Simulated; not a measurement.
YC2: experiment and calculation

**Measured values to compare with.**

A printed reference work, data compilation reports, for a bulk crystal of YC2: lattice constant a 3.664 Å; lattice constant c 6.169 Å.

The runs below are set against these values where they give the same quantity.

All numbers below come from DFT r2SCAN, scalar-relativistic, plane waves, PAW.

Settings: cutoff 500 eV, Γ-centred mesh 16×16×16 on the computed 3-atom cell, Gaussian smearing of 0.10 eV; no spin polarisation.

Relaxed structure, symmetry kept:

```cif
data_structure
_symmetry_space_group_name_H-M 'I4/mmm'
_symmetry_Int_Tables_number 139
_cell_length_a 3.6751
_cell_length_b 3.6751
_cell_length_c 6.1864
_cell_angle_alpha 90.000
_cell_angle_beta 90.000
_cell_angle_gamma 90.000
_cell_volume 83.56
loop_
_atom_site_label
_atom_site_type_symbol
_atom_site_symmetry_multiplicity
_atom_site_Wyckoff_symbol
_atom_site_fract_x
_atom_site_fract_y
_atom_site_fract_z
_atom_site_occupancy
Y1 Y 2 a 0.00000 0.00000 0.00000 1
C1 C 4 e 0.00000 0.00000 0.39553 1
```

| Quantity | Value |
| --- | --- |
| Space group | I4/mmm (No. 139) |
| Volume per atom | 13.93 Å³ |
| Generalised Kohn–Sham band gap | none (metal) |
| Density of states at the Fermi level | 0.73 states/eV per cell |
| Löwdin character within 0.5 eV of the Fermi level | Y 4d 54 %, C 2p 41 % |
| Bulk modulus | 113 GPa |
| Its pressure derivative | 4.5 |

Against the measured lattice constant a of YC2, 3.664 Å (a printed reference work, data compilation), the calculated 3.675 Å is off by +0.3 %. Against the measured lattice constant c of YC2, 6.169 Å (a printed reference work, data compilation), the calculated 6.186 Å is off by +0.3 %. The calculation is for 0 K without zero-point motion.

Wall-clock times with 3 atoms in the input, where recorded: r2SCAN single point, 81 s; r2SCAN fixed-volume relaxation (4 runs), 81 s to 1.8 min each; r2SCAN cell relaxation, 99 s. They ran on one thread of Arm Neoverse V2. Launch command: `dft run input.yaml --threads 1 --pin off --max-ram 2560MiB --backend cpu --events-out ev --progress --plain --runs-dir out`. Each time covers all that its run computed. The hosts were shared with other jobs. The program was a development build.
